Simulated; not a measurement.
Cs₃Bi (Fm-3m) from a database of computed structures, relaxed with r2SCAN, was run under altered settings. All numbers are computed, without spin polarisation but where a row says otherwise.

```xyz
4
Lattice="0.0000 4.6805 4.6805 4.6805 0.0000 4.6805 4.6805 4.6805 0.0000" Properties=species:S:1:pos:R:3 pbc="T T T"
Cs    2.3402    2.3402    2.3402
Cs    7.0207    7.0207    7.0207
Cs    4.6805    4.6805    4.6805
Bi    0.0000    0.0000    0.0000
```

The base run's other keys:
```yaml
kpoints:
  mp_grid: { grid: [4, 4, 4] }
hamiltonian:
  xc: pbe
scf:
  occupations: { method: fixed }
  n_extra_bands: 5
```

It takes 6 iterations with 4015 plane waves at 420 eV and 8 k points, and leaves a mean stress of +0.44 GPa. The gap over this mesh is 0.326 eV. It ran on 4 threads of Arm Neoverse N1, with other jobs on the host.

Outcomes, with energy and stress as changes against the base:

| setting | outcome | ΔF (meV/atom) | Δ mean stress (GPa) | gap on the mesh (eV) | iterations | wall time |
| --- | --- | --- | --- | --- | --- | --- |
| scf.occupations: methfessel_paxton 0.2 | converged | +0.9 | -0.03 | 0.329 | 6 | 1.7 s |
| scf.occupations: gaussian 0.2 | converged | -0.3 | +0.02 | 0.329 | 6 | 1.7 s |
| kpoints.mp_grid.grid: [2, 2, 2] | converged | +55 | +0.06 | 0.253 | 6 | 0.88 s |
| scf.mixing.beta: 0.05 | converged | 0.0 | 0.00 | 0.326 | 10 | 2 s |
| accuracy: high | converged | 0.0 | 0.00 | 0.326 | 8 | 2.1 s |
| basis.ecutwfc: 250 | converged, warned | +309 | +0.04 | 0.308 | 7 | 1 s |
| scf.occupations: methfessel_paxton 0.05 | converged | 0.0 | 0.00 | 0.326 | 6 | 1.7 s |
| scf.n_extra_bands: 0 | converged | 0.0 | 0.00 | 0.326 | 6 | 1.6 s |
| scf.n_extra_bands: 1 | converged | 0.0 | 0.00 | 0.326 | 6 | 1.5 s |
| scf.occupations: fermi_dirac 0.2 | converged | -6.3 | +0.08 | 0.343 | 6 | 1.7 s |
| basis.ecutrho_ratio: 8 | converged | 0.0 | 0.00 | 0.326 | 6 | 2.1 s |
| scf.convergence.dr2_threshold: 1.0 | converged, warned | 0.0 | 0.0 | 0.326 | 6 | 2 s |

A dash marks a value that wasn't obtained or can't be compared. Stress is positive in compression. The base took 2.1 s.

- kpoints.mp_grid.grid: [2, 2, 2]. The free energy moves by +55 meV an atom, the mean stress by +0.06 GPa and the gap on the mesh by -0.073 eV (to 0.253). The mesh is too coarse.
- basis.ecutwfc: 250. 1837 plane waves in place of 4015. The free energy moves by +309 meV an atom, the mean stress by +0.04 GPa and the gap on the mesh by -0.019 eV (to 0.308). The basis is too small: these are errors of the cutoff. Warned: cutoff below recommended.
- scf.occupations: fermi_dirac 0.2. The free energy moves by -6.3 meV an atom, the mean stress by +0.08 GPa and the gap on the mesh by +0.017 eV (to 0.343). The term −TS is -21 meV an atom. A width of 0.2 eV moves electrons across a gap of 0.33 eV: this is no longer the ground state.
- scf.convergence.dr2_threshold: 1.0. It converges in 6 iterations, as the base does. Even so loose a threshold leaves the results unchanged here, which can't be counted on. Warned: force scf threshold loose, stress scf threshold loose, unresolved pair at count.

Within 1 meV an atom, 0.1 GPa and 0.005 eV of the base stay: scf.occupations: methfessel_paxton 0.2; scf.occupations: gaussian 0.2; scf.mixing.beta: 0.05; accuracy: high; scf.occupations: methfessel_paxton 0.05; scf.n_extra_bands: 0; scf.n_extra_bands: 1; basis.ecutrho_ratio: 8; scf.convergence.dr2_threshold: 1.0.

Spin-orbit coupling is left out; in compounds of Pb, Bi, Tl or Hg it can lower a gap by up to about 1 eV, split its edges or invert the bands.
